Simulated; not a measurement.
## MnIr: convergence with k mesh

Input of the first run (k mesh 3 × 3 × 2); the others differ in this setting and in those tied to it:

Contents of input.yaml:

```yaml
crystal:
  lattice:
    - [2.7258966415, 0.0, 0.0]
    - [0.0, 2.7258966415, 0.0]
    - [0.0, 0.0, 3.643]
  atoms:
    - { symbol: Ir, position: [0.0, 0.0, 0.0], spin: 0.6, spin_axis: [0.0, 0.0, 0.6] }
    - { symbol: Mn, position: [0.5, 0.5, 0.5], spin: 4.0, spin_axis: [0.0, 0.0, 4.0] }
hamiltonian:
  xc: pbe
  pseudopotentials: { kind: nc_fr, accuracy: standard }
magnetization:
  noncollinear: true
  spin_orbit: true
kpoints:
  mp_grid: { grid: [3, 3, 2] }
scf:
  occupations: { method: fermi_dirac, width: 0.1 }
output:
  forces: true
  stress: true
  eigenvalues: true
```

Potentials or basis: PseudoDojo standard (PBE files).

Command:

```bash
$ dft run input.yaml --threads 2 --pin off --max-ram 5632MiB --backend cpu --events-out ev --progress --plain --runs-dir out
```

Hardware: 2 threads of Arm Neoverse V1, on a shared host.

```
      k mesh  energy less the tightest run, at zero smearing (meV/atom)  pressure (GPa)  absolute moment (μB)  SCF cycles  CPU time (s)  peak memory (GiB)
   3 × 3 × 2                                                     147.91           -2.64                  2.63          23            29                0.5
   4 × 4 × 3                                                     -64.44            0.09                  3.05          17            41               0.54
   5 × 5 × 4                                                      19.52           -0.48                  2.92          19            57               0.56
   6 × 6 × 4                                                      -4.21            2.48                  3.13          17            88               0.63
   7 × 7 × 5                                                     -11.78            1.51                  3.09          17            85               0.62
   9 × 9 × 7                                                      -1.84            2.64                  3.14          17           180               0.77
 11 × 11 × 8                                                       2.34            2.13                  3.09          17           290                  1
13 × 13 × 10                                                       0.07            1.83                  3.08          17           480                1.3
16 × 16 × 12                                                       0.00            1.93                  3.09          17           830                  2
```

Against the tightest run, the energy stays within 1 meV/atom from 13 × 13 × 10 on; the absolute moment stays within 0.02 μB from 11 × 11 × 8 on. Not settled before the last step: the pressure (to 0.1 GPa). Meshes of other sizes hit other points, so gaps and Fermi surfaces needn't settle smoothly. The tightest run that finished is the yardstick and may itself not be fully converged.

Caveat, for the tightest run too: the thresholds are loose for stress.
